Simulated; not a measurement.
Calculated with an electronic-structure code: BaAg$_{2}$GeS$_{4}$, settings compared

input.yaml:

```yaml
crystal:
  lattice:
    - [-3.417557, 3.417557, 4.012676]
    - [3.417557, -3.417557, 4.012676]
    - [3.417557, 3.417557, -4.012676]
  atoms:
    - { symbol: Ge, position: [0.5, 0.5, 0.0] }
    - { symbol: Ag, position: [0.75, 0.25, 0.5] }
    - { symbol: Ag, position: [0.25, 0.75, 0.5] }
    - { symbol: S, position: [0.5323, 0.5323, 0.3766] }
    - { symbol: S, position: [0.4677, 0.8443, 0.0] }
    - { symbol: S, position: [0.1557, 0.1557, 0.6234] }
    - { symbol: S, position: [0.8443, 0.4677, 0.0] }
    - { symbol: Ba, position: [0.0, 0.0, 0.0] }
  symmetry: { tolerance: 0.0003 }
kpoints:
  mp_grid: { grid: [4, 4, 4], shift: [0, 0, 0] }
magnetization:
  spin_polarized: false
scf:
  occupations: { method: fermi_dirac }
hamiltonian:
  pseudopotentials: { kind: paw }
  xc: r2scan
basis:
  ecutwfc: 500
output:
  forces: true
  stress: true
  eigenvalues: true
```

The command:

```bash
dft run input.yaml --threads 1 --pin off --max-ram 2560MiB --backend cpu --events-out ev --progress --plain --runs-dir out
```

Origin of the cell: a database entry, scaled a little.

The smearing width isn't typed, so it takes its default of 0.1 eV.

Output of this run (shortened):

```
SCF iter   1: F=—  HF=-29105.900965 eV  Δρ=7.09e-3  dr2=7.92e-2  dr2_τ=3.89e-2  defer=2
SCF iter   2: F=—  HF=-29105.964870 eV  Δρ=3.47e-3  dr2=1.23e-2  dr2_τ=1.72e-3  defer=22
SCF iter   3: F=—  HF=-29105.964457 eV  Δρ=1.45e-3  dr2=2.82e-3  dr2_τ=1.13e-4  defer=9
SCF iter   4: F=—  HF=-29105.964467 eV  Δρ=2.03e-4  dr2=8.52e-5  dr2_τ=4.24e-6  defer=9
SCF iter   5: F=—  HF=-29105.964375 eV  Δρ=4.71e-5  dr2=4.10e-6  dr2_τ=2.56e-7  defer=9
SCF iter   6: F=—  HF=-29105.964377 eV  Δρ=2.21e-5  dr2=8.03e-7  dr2_τ=4.29e-8  defer=9
SCF iter   7: F=-29105.964377 eV  HF=-29105.964377 eV  Δρ=6.24e-6  dr2=7.07e-8  dr2_τ=6.22e-9
SCF 1 converged in 7 iterations: F = -29105.964377 eV  dr2 = 7.07e-8
SCF converged after 7 iterations
Free energy (F): -29105.964377 eV
Harris-Foulkes:  -29105.964377 eV  (|F-HF|=2.65e-8)
Internal energy: -29105.964116 eV  (E = F + TS)
E sigma→0 (E₀):  -29105.964247 eV
Entropy (-TS):   -0.000261 eV (-0.033 meV/atom)
Fermi energy:    8.944857 eV
--- Per-component energies (eV) ---
  E_band       = -1003.915268
  E_kinetic    = 1764.215087
  E_local      = -10304.760105  (includes V_loc(G=0)·N_el)
  E_nonlocal   = 758.457443
  E_hartree    = 4537.548683
  E_xc         = -949.224537
  E_vxc        = -1118.003190  (∫ρ·V_xc dr)
  E_paw        = -17574.649831  (= ΣΔE_a)
  E_vpaw       = -1245.389797  (= ΣTr[D̂ρ^β])
  E_aug_tail   = 0.000138  (compensation charges beyond the density's cutoff)
  E_vtau       = 66.463121  (kinetic-family band-sum trace: ∫τ·v_τ [+ j·A + Jᵃ·Aᵃ] dr)
  E_ewald      = -7335.077955
  E_core_change = -2.473038  (= ΣΔE_core)
  E_smearing   = -0.000261  (= −TS)
  Σ components = -29105.964377   (vs F -29105.964377, Δ=0.00e0)
--- Forces (eV/Å), atoms counted from 1 ---
  atom   1  Ge    -0.000000    -0.000000    -0.000000
[… 2 lines left out …]
  atom   4  S      0.079636     0.079636    -0.056395
  atom   5  S      0.079636    -0.079636     0.056395
  atom   6  S     -0.079636    -0.079636    -0.056395
  atom   7  S     -0.079636     0.079636     0.056395
  atom   8  Ba    -0.000000    -0.000000     0.000000
  max |Σ_I F_I| component: 1.87e-16 eV/Å
--- Stress (GPa, compression-positive) ---
        0.575909       0.000000      -0.000000
        0.000000       0.575909      -0.000000
       -0.000000      -0.000000       0.848136
  P = ⅓ Tr σ = 0.6667 GPa (6.667 kbar)
```

The same input was run again with these changes:

1. `scf.algorithm` default → density_mixing; `accuracy` default → high; `scf.initial_density.chi_scale` default → 0.1
2. `hamiltonian.xc` r2scan → rpbe; `scf.eigensolver.kind` default → davidson; `basis.precision` default → f64
3. `basis.ecutwfc` 500 → "600 eV"
4. `magnetization` { spin_polarized: false } → { spin_polarized: true, spin_orbit: true }; `hamiltonian.pseudopotentials` { kind: paw } → { kind: nc }; `scf.max_iter` default → 60; typed moments: none

```tsv
run	end	SCF iterations	P (GPa)	max force component (eV/Å)	moment (μB)	ΔE(σ→0) (meV/atom)
base	converged	7	0.67	0.080	–	0
1	converged	12	0.67	0.080	–	0.00
2	converged	8	4.33	0.236	–	–
3	converged	7	0.67	0.080	–	-0.74
4	input refused	0	–	–	–	–
```

Energies are compared only where functional, datasets, charge and starting cell are the same.

Run 2: forces of this functional can be a tenth off on datasets made under PBE.

The base run ran for 27 s of wall time on 1 CPU thread(s) of a shared host, from the program's own first density.
